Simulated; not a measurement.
Input and command of a calculation (plane waves; scalar-relativistic PAW potentials unless the input names others):

```yaml
crystal:
  lattice:
    - [1.6696368166, 0.9639652655, 8.20746325]
    - [-1.6696368166, 0.9639652655, 8.20746325]
    - [0.0, -1.927930531, 8.20746325]
  atoms:
    - { symbol: In, position: [0.0036552098, 0.0036552098, 0.0036552098] }
    - { symbol: In, position: [0.77801224, 0.77801224, 0.77801224] }
    - { symbol: In, position: [0.22198776, 0.22198776, 0.22198776] }
basis:
  ecutwfc: 420
kpoints:
  mp_grid: { grid: [12, 12, 12] }
hamiltonian:
  xc: pbe
scf:
  occupations: { method: gaussian, width: 0.1 }
  max_iter: 3
output:
  forces: true
  eigenvalues: true
  stress: true
```

```bash
dft run input.yaml --threads 1 --pin off --max-ram 1331MiB --backend cpu --events-out ev --progress --plain --runs-dir out
```

Abridged log:
```
Pseudopotentials: kind: paw
Pseudopotential: In, paw, valence charge 13, recommended cutoff 420 eV (normal)
Functional definition: PBE
Crystal: 3 atoms, lattice volume = 79.258 Å³
Basis set: ecut = 420 eV, 1569 PW (Γ), FFT grids on a1−a3, a2−a3, a3, exchange–correlation on 48×48×120 points (8 copies of the dense FFT grid, shifted against one another)
Bands: 24, of which v1, the nominal top of the filled ones, is band 20 counted from 1 (19 counted from 0)
Symmetry: 6 space group operations
Space group: R3m (ITA 160), of the structure as read, at distance tolerance 4.3e-5 Å
k-points: 189 of 1728 (time reversal used)
Initial density: superposition of atomic densities (neutral atoms: chi_scale 0, normalization atom), corrected by the library's trained network
Initial wavefunctions: pseudopotential atomic-orbital guess
Functional: x = pbe(κ = 0.804, μ = 0.21951497), c = pbe(β = 0.06672455)
SCF iter   1: F=—  HF=-16793.501432 eV  |F-HF|=—  |Δ(HF+E_count)|=         —  Δρ=1.02e-3  dr2=1.18e-3  ethr=1.77e-3  ⟨swp⟩=4.3  Hψ=46464  notcnv=0
SCF iter   2: F=—  HF=-16793.501447 eV  |F-HF|=—  |Δ(HF+E_count)|=   1.42e-5  Δρ=7.21e-4  dr2=5.49e-4  ethr=3.02e-6  ⟨swp⟩=2.8  Hψ=21068  notcnv=0
SCF iter   3: F=—  HF=-16793.501470 eV  |F-HF|=—  |Δ(HF+E_count)|=   2.38e-5  Δρ=1.26e-4  dr2=2.54e-5  ethr=1.41e-6  ⟨swp⟩=3.0  Hψ=20566  notcnv=0
```

What should be changed?

The fault is too few SCF iterations (scf.max_iter: not typed → 3, the first being the value of the sound run). Setting it back cures it. The log, from which this was withheld above, says: «Error: did not converge after 3 iterations: dr2 = 2.54e-5 (threshold 1.00e-7), under the density mixer `msr1`, which `scf.mixing.algorithm: auto` chose by the deck's other keys (type `scf.mixing.algorithm: msr1` to keep it); raise `scf.max_iter`, which need not help a stalled SCF, or adjust the mixing (`scf.mixing`) or, under a smearing, its width (`scf.occupations.width` …» The run stopped without converging. A reference run from the same start on usual settings converged with pressure 1.72 GPa, largest force 0.190 eV/Å, no gap on the mesh.

Of two timed runs behind this (inputs of 3 atoms; 1 unconverged or failed), the shorter lasted 47 s of wall time and the longer 49 s, on one thread (processor not recorded). The program was a development build.
